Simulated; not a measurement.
MnSe (Fm-3m); spiral at q = 0.

```yaml
crystal:
  lattice:
    - [0.00000, 2.72000, 2.72000]
    - [2.72000, 0.00000, 2.72000]
    - [2.72000, 2.72000, 0.00000]
  atoms:
    - { symbol: Mn, position: [0.00000, 0.00000, 0.00000] }
    - { symbol: Se, position: [0.50000, 0.50000, 0.50000] }
```

The geometry is a structure as deposited in COD (the entry's cell lengths or inner coordinates differ somewhat from later room-temperature determinations), held fixed and not relaxed.

Settings: PBE, 12×12×12 k mesh, Fermi–Dirac smearing of 0.03 eV. LAPW is all-electron LAPW. Site moments are integrated in spheres about the atoms. Start moments (μB): Mn1 4.3.

Iteration by iteration:

```json
{"iteration": "1", "Harris–Foulkes energy less the last (meV)": "-37.724", "density residual (eV)": "9.0e-02", "∫|m| (μB)": "4.5653"}
{"iteration": "2", "Harris–Foulkes energy less the last (meV)": "-14.608", "density residual (eV)": "2.1e-01", "∫|m| (μB)": "4.7737"}
{"iteration": "3", "Harris–Foulkes energy less the last (meV)": "-8.543", "density residual (eV)": "1.4e-01", "∫|m| (μB)": "4.7874"}
{"iteration": "4", "Harris–Foulkes energy less the last (meV)": "10.362", "density residual (eV)": "6.5e-03", "∫|m| (μB)": "4.7497"}
{"iteration": "5", "Harris–Foulkes energy less the last (meV)": "-4.199", "density residual (eV)": "3.0e-02", "∫|m| (μB)": "4.7760"}
{"iteration": "6", "Harris–Foulkes energy less the last (meV)": "0.177", "density residual (eV)": "4.7e-04", "∫|m| (μB)": "4.7570"}
{"iteration": "7", "Harris–Foulkes energy less the last (meV)": "0.180", "density residual (eV)": "1.8e-04", "∫|m| (μB)": "4.7503"}
{"iteration": "8", "Harris–Foulkes energy less the last (meV)": "0.070", "density residual (eV)": "3.5e-05", "∫|m| (μB)": "4.7510"}
{"iteration": "9", "Harris–Foulkes energy less the last (meV)": "0.030", "density residual (eV)": "5.0e-06", "∫|m| (μB)": "4.7491"}
{"iteration": "10", "Harris–Foulkes energy less the last (meV)": "0.018", "density residual (eV)": "3.0e-06", "∫|m| (μB)": "4.7487"}
{"iteration": "11", "Harris–Foulkes energy less the last (meV)": "-0.006", "density residual (eV)": "6.2e-06", "∫|m| (μB)": "4.7462"}
{"iteration": "12", "Harris–Foulkes energy less the last (meV)": "0.000", "density residual (eV)": "4.1e-07", "∫|m| (μB)": "4.7468"}
{"iteration": "13", "Harris–Foulkes energy less the last (meV)": "0.000", "density residual (eV)": "2.1e-07", "∫|m| (μB)": "4.7467"}
{"iteration": "14", "Harris–Foulkes energy less the last (meV)": "0.000", "density residual (eV)": "1.4e-08", "∫|m| (μB)": "4.7468"}
```

Site moments (μB): Mn1 4.43, Se2 0.14. Cell moment 4.75 μB in the turning frame.

The runs typed with the search for lower states off end where their start leads. These are results for the start and cell typed. The real compound can order otherwise, in a larger cell, or not at all, since semilocal functionals at zero temperature often overstate magnetism.

Cost: the run behind this (2 atoms in its input) took 2.1 min (wall time) on 2 threads of Arm Neoverse V2, with a peak memory of 0.8 GiB. The command was `dft run input.yaml --threads 2 --pin off --max-ram 5120MiB --backend cpu --events-out ev --progress --plain --runs-dir out`. The host was shared with other jobs. The program was a development build.
